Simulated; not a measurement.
Calculation log, BaAlSiH (P3m1) (phonons)

Method: PBEsol, all-electron LAPW, scalar-relativistic.

The cell is the relaxed one with its volume scaled by 1.03; the atoms were then relaxed by PAW.

The structure is one entry of a database and needn't be the stable phase.

Command line:

```sh
dft run input.yaml --threads 1 --pin off --max-ram 3072MiB --backend cpu --events-out ev --progress --plain --runs-dir out
```

Input file:

```yaml
crystal:
  lattice:
    - [4.34184772147, 0.0, 0.0]
    - [-2.17092386074, 3.76015042616, 0.0]
    - [0.0, 0.0, 5.12436655973]
  atoms:
    - { symbol: Ba, position: [0.0, 0.0, 0.00415731402] }
    - { symbol: Al, position: [0.666666666667, 0.333333333333, 0.468079038588] }
    - { symbol: Si, position: [0.333333333333, 0.666666666667, 0.543980553279] }
    - { symbol: H, position: [0.666666666667, 0.333333333333, 0.126684094113] }
kpoints:
  mp_grid: { grid: [6, 6, 4] }
scf:
  occupations: { method: fixed }
hamiltonian:
  xc: pbesol
  pseudopotentials: { kind: all_electron, lapw: { basis_error: 0.0005 } }
phonons:
  supercell: [1, 1, 1]
```

Output (shortened where marked):

```
Warning: RAYON_NUM_THREADS=1 ignored (pool sized by the plan → 1); use --threads N
LAPW: plane waves up to 9.464 Å⁻¹, error target 5.0e-4 eV per atom; small_component_spin mean_spin; H in spheres of 0.637 Å, 1 of its electrons in bands, Dirac shells []; Al in spheres of 1.060 Å, 11 of its electrons in bands, ...
Engine: dft, x86_64-unknown-linux-gnu
Pseudopotentials: kind: all_electron
Pseudopotential: Ba, LAPW, valence charge 28, lapw/all_electron/scalar/gaussian/Ba, Koelling and Harmon's equation, gaussian nucleus
Pseudopotential: Al, LAPW, valence charge 11, lapw/all_electron/scalar/gaussian/Al, Koelling and Harmon's equation, gaussian nucleus
Pseudopotential: Si, LAPW, valence charge 12, lapw/all_electron/scalar/gaussian/Si, Koelling and Harmon's equation, gaussian nucleus
Pseudopotential: H, LAPW, valence charge 1, lapw/all_electron/scalar/gaussian/H, Koelling and Harmon's equation, gaussian nucleus
Functional definition: PBEsol
  exchange = pbesol_x
  correlation = pbesol_c
davidson cushion auto → on  (no smearing: the cushion is to keep the highest requested band from converging to the state above it; pin scf.eigensolver.cushion to override)
Crystal: 4 atoms, lattice volume = 83.660 Å³
Basis set: ecut = 341.28582746993396 eV, 1191 PW (Γ), exchange–correlation at level 2
Bands: 32, of which v1, the nominal top of the filled ones, is band 26 counted from 1 (25 counted from 0)
Symmetry: 6 space group operations
k-points: 24 of 144 (time reversal used)
Non-local potential: Ba, projectors of the file, none
Non-local potential: Al, projectors of the file, none
Non-local potential: Si, projectors of the file, none
Non-local potential: H, projectors of the file, none
Initial density: superposition of atomic densities (chi_scale 0.1, normalization cell, long waves kept (reshape's long-wave potential 0.00 eV rms))
Initial wavefunctions: plane waves of lowest kinetic energy (no species holds an atomic orbital)
[... 92 lines left out ...]
preconditioner: auto → Resta (q_TF=auto, 2.520 Å⁻¹)  ε∞=3.4  [insulator: Δε(μ)=0.706 eV  Ē_g=10.502 eV  n_scr=22 (ndim 8)  ℏωp=16.2 eV  f_vac=0.000  ε∞_Penn≈3.4]
SCF iter   2: F=—  HF=-235775.479058 eV  |F-HF|=—  |Δ(HF+E_count)|=   3.30e-5  Δρ=1.70e-4  dr2=3.15e-5  ethr=2.70e-7  ⟨swp⟩=3.0  Hψ=4935  notcnv=0
iter 3 solved again at ethr=9.26e-10 eV; its pass at ethr=6.05e-8 eV (dr2=4.81e-7 eV) is discarded
SCF iter   3: F=—  HF=-235775.479051 eV  |F-HF|=—  |Δ(HF+E_count)|=   7.44e-6  Δρ=2.53e-5  dr2=4.83e-7  ethr=9.26e-10  ⟨swp⟩=2.6  Hψ=8592  notcnv=0
SCF iter   4: F=—  HF=-235775.479051 eV  |F-HF|=—  |Δ(HF+E_count)|=   3.61e-8  Δρ=5.60e-6  dr2=3.25e-8  ethr=9.26e-10  ⟨swp⟩=3.0  Hψ=5061  notcnv=0
SCF iter   5: F=—  HF=-235775.479051 eV  |F-HF|=—  |Δ(HF+E_count)|=   2.40e-8  Δρ=1.76e-6  dr2=2.97e-9  ethr=6.25e-11  ⟨swp⟩=3.0  Hψ=4959  notcnv=0
SCF iter   6: F=-235775.479051 eV  HF=-235775.479051 eV  |F-HF|=2.91e-11  |Δ(HF+E_count)|=  1.46e-10  Δρ=4.05e-7  dr2=1.92e-10  ethr=5.71e-12  ⟨swp⟩=3.0  Hψ=4930  notcnv=0
SCF 9 converged in 6 iterations: F = -235775.479051 eV  dr2 = 1.92e-10
SCF converged after 10 iterations
Free energy (F): -235775.479424 eV
Harris-Foulkes:  -235775.479424 eV  (|F-HF|=1.46e-10)
Internal energy: -235775.479424 eV  (E = F + TS)
E sigma→0 (E₀):  -235775.479424 eV
Fermi energy:    9.002180 eV
--- Per-component energies (eV) ---
  E_band       = -3428.194592
  E_kinetic    = 250284.623682
  E_xc         = -6362.342881
  E_electrostatic = -479697.760225  (all electrons and nuclei)
  E_smearing   = -0.000000  (= −TS)
  E_closure    = 0.000000  (closes the sum)
  Σ components = -235775.479424   (vs F -235775.479424, Δ=0.00e0)
  Basis errors (estimates in eV, not in F): energy 2.1e-4 per atom: plane waves 2.0e-4 (1.2e-4 summed), levels above the bands 0.0e0, relativity 9.1e-9, radial functions 1.7e-5, core shells 3.3e-9; eigenvalues (radial functions ...
--- Forces (eV/Å), atoms counted from 1 ---
  atom   1  Ba     0.00000000     0.00000000    -0.00114464
  atom   2  Al     0.00000000     0.00000000    -0.00311521
  atom   3  Si    -0.00000000    -0.00000000     0.00089586
  atom   4  H     -0.00000000    -0.00000000     0.00336474
  max |Σ_I F_I| component: 7.52e-7 eV/Å
--- Phonons: 8 displaced members + reference (amplitude 0.01 Å, Σ member SCF iterations 48) ---
  symmetry images taken by strict's conditions (phonons.symmetry_images: auto; settled by no image being taken that strict refuses)
  ASR residual: 5.560e-4 → 0.000e0 eV/Å²; symmetrization residual: 4.897e-4 eV/Å²
  largest component of a force at the reference: 3.4e-3 eV/Å
  ASR residual per site (eV/Å²): 4.12e-4 1.89e-4 5.56e-4 2.50e-4
  Γ frequencies (cm⁻¹): 0.00 0.00 0.00 139.24 139.24 144.94 219.82 375.81 375.81 835.29 835.29 1223.73
  density of states and harmonic sums: on the 16×16×12 q-mesh, interpolated from the force constants of a 1×1×1 supercell (no non-analytic term)
  largest difference from the sums on the solved wave vectors: F 5.33e-1 eV, S 7.92e-4 and C_V 2.58e-4 eV/K
```

The run converged.

### Zone-centre phonons

Harmonic phonons of a crystal by Kohn-Sham DFT at the given cell, standard atomic masses, acoustic sum rule imposed; negative wavenumbers are unstable modes; optical zone-centre levels upwards with Mulliken labels, activity, and the element with most of the kinetic energy.

```json
{
 "Point group": "3m"
}
```

| number | phonon wavenumber (cm⁻¹) | label | infrared | raman | lead element |
| --- | --- | --- | --- | --- | --- |
| 1 | 139.2 | E | yes | yes | Si |
| 2 | 144.9 | A1 | yes | yes | Si |
| 3 | 219.8 | A1 | yes | yes | Al |
| 4 | 375.8 | E | yes | yes | Al |
| 5 | 835.3 | E | yes | yes | H |
| 6 | 1224 | A1 | yes | yes | H |

Keep in mind: cell scaled away from its relaxed volume; zone-boundary modes aren't tested; no LO-TO term at the zone centre.

Cost: 2.2 min on 1 thread of AMD EPYC 9R45 96-Core Processor (Zen 5), on a shared host, peak memory 0.59 GiB.
